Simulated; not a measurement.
# SbPt: element swaps in one structure

The task here is to estimate one member of a computed series from the others.

Method: DFT r2SCAN, scalar-relativistic, plane waves, PAW.

1 further run of the same task is left out (set aside as unsound or not needed). Runs told in other sessions of the task aren't counted.

## The system as given

The structure is hexagonal, space group P6_3/mmc (No. 194). Conventional cell: a = 4.182 Å, b = 4.182 Å, c = 5.519 Å, α = 90.00°, β = 90.00°, γ = 120.00°. Around Sb (site symmetry -6m2) lie 6 Pt at 2.78 Å. Pt (site symmetry -3m) is surrounded by 2 Pt at 2.76 Å and 6 Sb at 2.78 Å.

As a file:

```
Sb Pt
1.0
     4.18204    0.00000    0.00000
    -2.09102    3.62175    0.00000
     0.00000    0.00000    5.51936
Sb Pt
2 2
Direct
  0.33333 0.66667 0.25000
  0.66667 0.33333 0.75000
  0.00000 0.00000 0.00000
  0.00000 0.00000 0.50000
```

This cell was relaxed beforehand with the same method: volume 20.90 Å³/atom, gap on the mesh none (metal).

Set-up of the first run:

File input.yaml:

```yaml
crystal:
  lattice:
    - [4.2128914403, 0.0, 0.0]
    - [-2.1064457202, 3.6484710107, 0.0]
    - [0.0, 0.0, 5.5600801477]
  atoms:
    - { symbol: Sb, position: [0.3333333333, 0.6666666667, 0.25] }
    - { symbol: Sb, position: [0.6666666667, 0.3333333333, 0.75] }
    - { symbol: Pd, position: [0.0, 0.0, 0.0] }
    - { symbol: Pd, position: [0.0, 0.0, 0.5] }
basis:
  ecutwfc: 500
kpoints:
  mp_grid: { grid: [6, 6, 4] }
hamiltonian:
  xc: r2scan
scf:
  occupations: { method: gaussian, width: 0.1 }
output:
  forces: true
  stress: true
  eigenvalues: true
```

Run with:

```
$ dft run input.yaml --threads 1 --pin off --max-ram 2560MiB --backend cpu --events-out ev --progress --plain --runs-dir out
```

Among the steps run: Probe: one point at the start (SbPd); Full relaxation (SbPd); A first look at the start (SnPt); Relaxing cell and atoms (SnPt).

One table of the session follows, with a row left open; its other results are not shown here.

Lengths are those of the vectors of the cell that was run:

| swap | volume (Å³/atom) | a (Å) | b (Å) | c (Å) | ΔH_f (eV/atom) |
| --- | --- | --- | --- | --- | --- |
| none | 20.90 | 4.182 | 4.182 | 5.519 | -0.428 |
| Pt → Au, Sb → Sn | 23.01 | 4.354 | 4.354 | 5.605 | -0.130 |
| Sb → Bi | ? | ? | ? | ? | ? |
| Pt → Pd | 20.62 | 4.110 | 4.110 | 5.637 | -0.430 |
| Sb → Sn | 20.29 | 4.137 | 4.137 | 5.474 | -0.605 |

**Question.** Estimate the row for Sb → Bi.

The run gave: volume (Å³/atom): 23.00; a (Å): 4.380; b (Å): 4.380; c (Å): 5.539; ΔH_f (eV/atom): -0.277. In the column «volume (Å³/atom)» it lies between none (20.90) and Pt → Au, Sb → Sn (23.01).

Lengths are those of the computed cell. Formation energies count from the elements' standard states in the same functional (gases as molecules), at zero temperature and without zero-point motion. Rows of earlier swaps come from the sessions before.

Wall times with 4 atoms in the input: r2SCAN single point (2 runs), 4.9 to 5 s each; r2SCAN cell relaxation (5 runs), 72 s to 2.7 min each. They ran on one thread of Arm Neoverse V2 or Intel Xeon 6975P-C (Granite Rapids). Each time covers all that its run computed. The hosts were shared, so the times are rough. The program was a development build.
